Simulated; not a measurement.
The system is EuMg2Sb2.

```
CELL_PARAMETERS angstrom
4.69500 0.00000 0.00000
-2.34750 4.06599 0.00000
0.00000 0.00000 7.41504
ATOMIC_POSITIONS crystal
Eu 0.00000 0.00000 0.00000
Sb 0.33333 0.66667 0.25290
Sb 0.66667 0.33333 0.74710
Mg 0.66667 0.33333 0.36920
Mg 0.33333 0.66667 0.63080
```

The cell isn't the ideal one: strained by -4 %.

* Program: an electronic-structure code
* Task: relaxation of the atoms
* Functional: PBE
* Potentials or basis: built-in PAW
* Cutoff: 420 eV (not typed: the program's choice for these potentials)
* k mesh: 5 × 5 × 3
* Occupations: fermi-dirac, width 0.05 eV
* Spin: collinear spin, ferromagnetic start
* Starting moments: [7.0, 0.0, 0.0, 0.0, 0.0] μB

At the start: volume 28.31 Å³/atom.

Question: Where does the relaxation end?

Answer: Over 4 steps the energy falls by 4.9 meV/atom; space group P-3m1 (No. 164, to 0.05 Å); moment 7.00 μB per cell.

The path:
```tsv
step	energy change (eV)	largest force (eV/Å)
1	0.0000	0.3994
2	-0.0090	0.3209
3	-0.0244	0.0226
4	-0.0245	0.0063
```

Final structure:
```
Eu Sb Mg
1.0
     4.69500    0.00000    0.00000
    -2.34750    4.06599    0.00000
     0.00000    0.00000    7.41504
Eu Sb Mg
1 2 2
Direct
  0.00000 0.00000 0.00000
  0.33333 0.66667 0.24629
  0.66667 0.33333 0.75371
  0.66667 0.33333 0.36562
  0.33333 0.66667 0.63438
```

Caveat: a cell with one magnetic atom can't hold antiferromagnetic order, which such compounds often take; without U or exact exchange the f levels are misplaced, which can close gaps and shift moments and volumes; the thresholds are loose for stress.

The PBE relaxation behind this (5 atoms in its input) took 14 s (wall time) on 2 threads of Intel Xeon Platinum 8488C (Sapphire Rapids), with a peak memory of 0.57 GiB. Command: `dft run input.yaml --threads 2 --pin off --max-ram 5632MiB --backend cpu --events-out ev --progress --plain --runs-dir out`. The host was shared with other jobs. The program was a development build.
